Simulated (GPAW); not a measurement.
Wanted: an ASE script for a GPAW 26.7.0 run.

| Quantity | Value |
| --- | --- |
| Task | equation of state |
| Functional | BEEF-vdW |
| Potentials or basis | GPAW PAW data sets (gpaw-data 1.2.1) |
| Cutoff | 600 eV |
| Basis | pw |
| k mesh | 11 × 11 × 11 |
| Occupations | fermi-dirac, width 0.05 eV |
| Spin | no spin polarisation |
| Maxiter | 150 |
| Eos scales | [0.94, 0.96, 0.98, 1.0, 1.02, 1.04, 1.06] |

The structure of Ag lies in Ag.xyz:

```xyz
1
Lattice="0.0000000000 2.0427500000 2.0427500000 2.0427500000 0.0000000000 2.0427500000 2.0427500000 2.0427500000 0.0000000000" Properties=species:S:1:pos:R:3 pbc="T T T"
Ag     0.0000000000      0.0000000000      0.0000000000
```

The input as run:

run.py

```python
from ase.eos import EquationOfState
from ase.io import Trajectory, read
from ase.units import GPa
from gpaw import GPAW, PW

atoms = read('Ag.xyz')

traj = Trajectory('eos.traj', 'w')
volumes, energies = [], []
for x in [0.94, 0.96, 0.98, 1.0, 1.02, 1.04, 1.06]:
    a = atoms.copy()
    a.set_cell(atoms.cell * x**(1 / 3), scale_atoms=True)
    calc = GPAW(mode=PW(600),
                xc={'name': 'BEEF-vdW', 'backend': 'libvdwxc'},
                kpts={'size': (11, 11, 11), 'gamma': True},
                occupations={'name': 'fermi-dirac', 'width': 0.05},
                nbands=18,
                convergence={'density': 1e-05, 'energy': 1e-05},
                maxiter=150,
                txt=f'eos-{x:.2f}.txt')
    a.calc = calc
    energies.append(a.get_potential_energy(force_consistent=True))
    volumes.append(a.get_volume())
    calc.write(f'eos-{x:.2f}.gpw')
    traj.write(a)
    print(f'{x:.2f} {volumes[-1]:10.4f} A^3 {energies[-1]:14.6f} eV', flush=True)

v0, e0, B = EquationOfState(volumes, energies, eos='birchmurnaghan').fit()
print(f'V0 = {v0:.4f} A^3, E0 = {e0:.6f} eV, B0 = {B / GPa:.2f} GPa')
```

Potentials or basis: GPAW PAW data sets (gpaw-data 1.2.1), pw.

Run with:

```sh
$ OMP_NUM_THREADS=1 python run.py
```

Results of the run:

```json
{
  "Equilibrium volume": "19.22 Å³/atom (rough: see the caveat)",
  "Bulk modulus": "63 GPa (rough)"
}
```

Caveat: the minimum lies near or beyond the end of the volumes run; the PAW data sets were made with another functional, which shifts forces and pressure a little.

Wall time 48 s on 1 thread of Intel(R) Xeon(R) 6975P-C (Granite Rapids), on a shared host, peak memory 0.23 GiB.
